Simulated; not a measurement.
Sc₃InB, space group Pm-3m, a relaxation of the ions

With the program's Python interface.

Interactive session:
```pycon
>>> from collections import Counter
>>> import warnings
>>> import dft as az
>>> from ase import Atoms
>>> from ase.io import write
>>> from ase.neighborlist import neighbor_list
>>> import numpy as np
>>> from pymatgen.core import Structure
>>> warnings.simplefilter("ignore", az.DeckWarning)
>>> cell = (
...     az.Lattice.of([4.56, 0.0, 0.0], [0.0, 4.56, 0.0], [0.0, 0.0, 4.56])
...     .atom("Sc", [0.0, 0.5, 0.5])
...     .atom("Sc", [0.5, 0.0, 0.5])
...     .atom("Sc", [0.5, 0.5, 0.0])
...     .atom("In", [0.0, 0.0, 0.0])
...     .atom("B", [0.5, 0.5, 0.5])
... )
>>> # a displaced start
>>> job = (
...     cell.move(0, to=[0.0, 0.5, 0.506579]).calculation()
...     .kpoints(4)
...     .functional("pbe")
...     .occupations(az.OccupationsMethod.FERMI_DIRAC, width=100 * az.meV)
...     .relax(force_tolerance=0.05, max_steps=60)
... )
>>> steps = []
>>> def collect(event):
...     if event["event"] == "relax_step":
...         steps.append(event["data"])
...
>>> outcome = job.session().plan().execute(on_event=collect)

>>> rep = outcome.report
>>> rep["kweights"]
[0.015625, 0.03125, 0.015625, 0.03125, 0.0625, 0.03125, 0.015625, 0.03125, 0.015625, 0.03125, 0.0625, 0.03125, 0.0625, 0.125, 0.0625, 0.03125, 0.0625, 0.03125, 0.015625, 0.03125, 0.015625, 0.03125, 0.0625, 0.03125, 0.015625, 0.03125, 0.015625]
>>> [(site.symbol, site.position_frac.round(4).tolist()) for site in outcome.lattice.sites]
[(<Element.SC: 'Sc'>, [0.0, 0.5, 0.5013]), (<Element.SC: 'Sc'>, [0.5, 0.0, 0.5014]), (<Element.SC: 'Sc'>, [0.5, 0.5, 0.0013]), (<Element.IN: 'In'>, [0.0, 0.0, 0.0013]), (<Element.B: 'B'>, [0.5, 0.5, 0.5013])]
>>> outcome.unlabelled_reasons
>>> for s in steps:
...     flag = "" if s["accepted"] else "  (rejected)"
...     print("step %2d  E = %.5f eV  largest force component = %.4f eV/A%s" % (s["step"], s["lagrangian_ev"], s["allowed_force_max_ev_ang"], flag))
...
step  1  E = -12163.07389 eV  largest force component = 0.1137 eV/A
step  2  E = -12163.07429 eV  largest force component = 0.1423 eV/A
step  3  E = -12163.07559 eV  largest force component = 0.0007 eV/A
>>> first, last = steps[0], steps[-1]
>>> symbols = [site.symbol for site in outcome.lattice.sites]
>>> print(f"energy gained {first['lagrangian_ev'] - last['lagrangian_ev']:.4f} eV in {len(steps) - 1} steps")
energy gained 0.0017 eV in 2 steps
>>> moved = np.linalg.norm(np.array(last["positions_ang"]) - np.array(first["positions_ang"]), axis=1)
>>> print("displacement by atom (A):", " ".join(f"{s}:{d:.3f}" for s, d in zip(symbols, moved)))
displacement by atom (A): Sc:0.024 Sc:0.006 Sc:0.006 In:0.006 B:0.006
>>> relaxed = Atoms(symbols, positions=[site.position_ang for site in outcome.lattice.sites], cell=outcome.lattice.cell_ang, pbc=True)
>>> write("relaxed.cif", relaxed, format="cif")
>>> final = Atoms(symbols, positions=last["positions_ang"], cell=outcome.lattice.cell_ang, pbc=True)
>>> i, j, d = neighbor_list("ijd", final, 4.5)
>>> print("neighbours within 1.1 times the shortest distance of each atom (A)")
neighbours within 1.1 times the shortest distance of each atom (A)
>>> for atom in range(len(final)):
...     near = [m for m in np.argsort(d) if i[m] == atom]
...     shell = [m for m in near if d[m] < 1.1 * d[near[0]]]
...     print(f"{symbols[atom]}{atom} ({len(shell)}):", ", ".join(f"{symbols[j[m]]} {d[m]:.3f}" for m in shell))
...
Sc0 (2): B 2.280, B 2.280
Sc1 (2): B 2.280, B 2.280
Sc2 (2): B 2.280, B 2.280
In3 (12): Sc 3.224, Sc 3.224, Sc 3.224, Sc 3.224, Sc 3.224, Sc 3.224, Sc 3.224, Sc 3.224, Sc 3.225, Sc 3.225, Sc 3.225, Sc 3.225
B4 (6): Sc 2.280, Sc 2.280, Sc 2.280, Sc 2.280, Sc 2.280, Sc 2.280
>>> for key in ("converged", "n_iterations", "n_electrons", "n_kpoints", "n_pw", "n_symmetry_ops", "free_energy_ev", "fermi_energy_ev"):
...     print(f"{key:18s} {rep[key]}")
...
converged          True
n_iterations       6
n_electrons        49.0
n_kpoints          27
n_pw               1863
n_symmetry_ops     4
free_energy_ev     -12163.075593412641
fermi_energy_ev    10.388817156510342
>>> final = Structure(outcome.lattice.cell_ang, [s.symbol for s in outcome.lattice.sites], [s.position_frac for s in outcome.lattice.sites])
>>> # first shell of each atom, within 15 % of its shortest distance
>>> shortest = {}
>>> for site, neighbours in zip(final, final.get_all_neighbors(5.0)):
...     for other in neighbours:
...         pair = "-".join(sorted((site.specie.symbol, other.specie.symbol)))
...         shortest[pair] = min(shortest.get(pair, 9e9), other.nn_distance)
...
>>> for pair, distance in sorted(shortest.items(), key=lambda item: item[1]):
...     print(f"shortest {pair:6s} {distance:.4f} A")
...
shortest B-Sc   2.2800 A
shortest Sc-Sc  3.2242 A
shortest In-Sc  3.2242 A
shortest B-In   3.9491 A
shortest B-B    4.5600 A
shortest In-In  4.5600 A
```

It writes `relaxed.cif`:
```cif
data_image0
_chemical_formula_structural       Sc3InB
_chemical_formula_sum              "Sc3 In1 B1"
_cell_length_a       4.56
_cell_length_b       4.56
_cell_length_c       4.56
_cell_angle_alpha    90.0
_cell_angle_beta     90.0
_cell_angle_gamma    90.0

_space_group_name_H-M_alt    "P 1"
_space_group_IT_number       1

loop_
  _space_group_symop_operation_xyz
  'x, y, z'

loop_
  _atom_site_type_symbol
  _atom_site_label
  _atom_site_symmetry_multiplicity
  _atom_site_fract_x
  _atom_site_fract_y
  _atom_site_fract_z
  _atom_site_occupancy
  Sc  Sc1       1.0  0.0  0.5  0.5012656188817478  1.0000
  Sc  Sc2       1.0  0.5  0.0  0.5013620472949681  1.0000
  Sc  Sc3       1.0  0.5  0.5  0.0013241483125927243  1.0000
  In  In1       1.0  0.0  0.0  0.0013094830872965545  1.0000
  B   B1        1.0  0.5  0.5  0.5013177024233949  1.0000
```

Notes:
- Total energies depend on the potentials; only differences at equal settings carry meaning. A total without «per atom» is that of the cell as typed.
- For a metal this k-point mesh is coarse: on a finer one energies can move by several to tens of meV an atom and pressures by half a GPa or more, differences at one mesh by less.
- An absolute Fermi energy rests on an arbitrary zero of the periodic potential and has no direct meaning.
- Energies along a relaxation are free energies. A last row that repeats the one before re-solves the same geometry more tightly.
- The starting cell is as deposited in a crystallographic database; the results hold for this polymorph, which needn't be the stable one.
- It ran for 12 s on 1 thread of Intel(R) Xeon(R) Platinum 8375C CPU @ 2.90GHz (Ice Lake), with other jobs on the host, peak memory 0.52 GiB.

(Lines on the test bed's own set-up are left out of the output.)
